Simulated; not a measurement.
## Point defect: Cu interstitial in AlN

The calculation used DFT PBE, scalar-relativistic, plane waves, PAW. (420 eV cutoff, 2×2×2 k-mesh, shifted by half a step, Gaussian smearing of 0.01 eV, collinear spin)

Host crystal, relaxed:

```cif
data_structure
_symmetry_space_group_name_H-M 'P 1'
_symmetry_Int_Tables_number 1
_cell_length_a 3.1135
_cell_length_b 3.1135
_cell_length_c 3.1135
_cell_angle_alpha 60.000
_cell_angle_beta 60.000
_cell_angle_gamma 60.000
_cell_volume 21.34
loop_
_atom_site_label
_atom_site_type_symbol
_atom_site_fract_x
_atom_site_fract_y
_atom_site_fract_z
_atom_site_occupancy
Al1 Al 0.00000 0.00000 0.00000 1
N1 N 0.75000 0.75000 0.75000 1
```

Supercell of 32 atoms, rows in host cell vectors: -1 3 -1; 3 -1 -1; -1 -1 -1. Atoms relax at the host's cell from a start displaced at random by 0.06 Å near the defect, so other minima may exist. The cell is small, so energies carry finite-size errors of tenths of an eV. The host's Kohn–Sham gap is 3.31 eV. Atoms are taken from and returned to the elements' standard states. Charged cells are corrected for image charges with the computed static dielectric tensor (mean 8.7) and aligned with the host's potential at far atoms (alignment terms reach 0.55 eV; the program doubts the alignment in some charges, where it is up to 0.55 eV). No band-filling term is added, and the Fermi level counts from the host's valence band top.

Starting moments were lost in some runs.

Defect: Cu interstitial at (0.250, 0.250, 0.250) of the host cell.

Task: What is the formation energy of the neutral defect?

Result: 8.20 eV.

Task: Does the neutral defect carry a moment, and how do its surroundings relax?

Result: It changes the cell's moment by 0.50 μB (a fraction, from partly filled bands). The nearest neighbours before are 4 Al at 1.91 Å, 6 N at 2.20 Å; after relaxation the atoms near the site are 4 Al at 2.13 Å, 6 N at 2.21 Å; the largest move is 0.23 Å.

Task: Charges +1, 0 were computed. Which is stable where in the gap?

Result: Among the charges computed the stable one is +1 at the valence band top and stays so across the gap. In charge 0 the extra carrier would gain by moving to a band edge of the host, so it isn't bound in the gap. In charge 0 the cell has partly filled bands: a level of the defect may be part filled, the carrier may sit in the host's bands, or levels may cross between the k points, so transitions that involve it are doubtful. Other sites of the defect weren't tried. Levels between neighbouring charges: (+1/0) 3.75 eV.

Time and hardware: 6 of the runs behind this took 1.1 to 48 s of wall time each (median 4.7 s), on 1 to 4 threads of AMD EPYC 9R45 (Zen 5) or Intel Xeon 6975P-C (Granite Rapids), where recorded. For example: PBE single point (32 atoms), 1.1 s on 4 threads; PBE relaxation (2 runs, 33 atoms), 32 to 48 s each on 4 threads. Launch command of the longest: `dft run input.yaml --threads 4 --pin off --max-ram 10240MiB --backend cpu --events-out ev --progress --plain --runs-dir out`. The times give a sense of scale, and aren't a controlled comparison. Some machines were shared, so the times are rough. The program was a development build.
